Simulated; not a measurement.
## ZnPtF$_{6}$ (R-3), zone-centre modes

These are results of DFT PBEsol, scalar-relativistic, plane waves, PAW, not measurements. Cutoff 420 eV, Γ-centred 6×6×6 k-points, Gaussian smearing of 0.05 eV. Spin–orbit coupling is left out, which can shift energies with elements as heavy as these. No spin polarisation.

The starting cell (relaxed at this level; it needn't be the usual structure):

```yaml
crystal:
  lattice:
    - [2.50899, 1.44857, 4.57395]
    - [-2.50899, 1.44857, 4.57395]
    - [0.00000, -2.89713, 4.57395]
  atoms:
    - { symbol: Zn, position: [0.50000, 0.50000, 0.50000] }
    - { symbol: Pt, position: [0.00000, 0.00000, 0.00000] }
    - { symbol: F, position: [0.24177, 0.61098, 0.90039] }
    - { symbol: F, position: [0.90039, 0.24177, 0.61098] }
    - { symbol: F, position: [0.61098, 0.90039, 0.24177] }
    - { symbol: F, position: [0.75823, 0.38902, 0.09961] }
    - { symbol: F, position: [0.09961, 0.75823, 0.38902] }
    - { symbol: F, position: [0.38902, 0.09961, 0.75823] }
```

Harmonic modes by finite displacements of 0.02 Å, without the LO–TO term.

**Question.** At this geometry, is the structure stable against these modes?

**Answer.** Yes: no mode is imaginary beyond 10 cm⁻¹, and only the three translations lie near zero.

**Question.** List the wavenumbers in cm⁻¹.

**Answer.** 0, 0, 0, 132, 132, 168, 170, 170, 213, 215, 215, 232, 247, 247, 248, 323, 332, 332, 557, 560, 560, 563, 563, 605.

Cost: 1 run of about 7.4 core-minutes, on Arm Neoverse V1 (shared hosts).